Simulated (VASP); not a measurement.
Runs of VASP 6.6.1 on Al15VN16 (a cell with a defect). The cell holds a defect, 32 atoms: a = 6.220 Å, b = 6.220 Å, c = 9.960 Å, α = 90.00°, β = 90.00°, γ = 120.00°. 

| task | spin | cell | mesh quality | gap on the mesh (eV) | moment (μB) | largest force (eV/Å) |
| --- | --- | --- | --- | --- | --- | --- |
| single point | collinear, ferromagnetic start | P3m1, 10.43 Å³/atom | not flagged | (a) | 2.00 | 2.06 |
| relaxation of the atoms | collinear, ferromagnetic start | atoms relaxed | not flagged | (b) | 2.00 | 0.02 |
| single point | off | P3m1, 10.43 Å³/atom | coarse | none | - | 1.57 |
| single point | collinear, ferromagnetic start | P1, 10.43 Å³/atom | not flagged | 2.09 | 2.01 | 0.02 |

Alike in all rows: level PBEsol+U; potentials or basis VASP PAW PBE potentials, release 64 (V_sv, Al, N); V d U = 3 eV; k mesh 3 × 3 × 2; cutoff (eV) 450; smearing gaussian 0.03 eV.

**Question.** Estimate the missing entries.

**Answer.** (a) 1.81; (b) 2.10.

Caveats: some runs use coarse meshes; the cutoff is under 1.25 times the usual one of these potentials, so pressure, stress and relaxed cells hold a basis-set (Pulay) error; the PAW data sets were made with another functional, which shifts forces and pressure a little; U without spin polarisation on a metal has little footing (some runs).

A k mesh can miss the band edges.

A gap of «none» marks a metal or a gap under the smearing width.

Not every run made on this cell is shown here.

Wall time of the runs with 32 atoms in the input: PBEsol+U single point (3 runs), 8.3 to 22 min each; PBEsol+U relaxation, 40 min. They ran on one MPI rank of Intel Xeon Platinum 8488C (Sapphire Rapids) or Intel Xeon Platinum 8559C (Emerald Rapids). Launch command: `mpirun -np 1 vasp_std > vasp.out`. This isn't a like-for-like benchmark. The hosts were shared, so the times are rough.
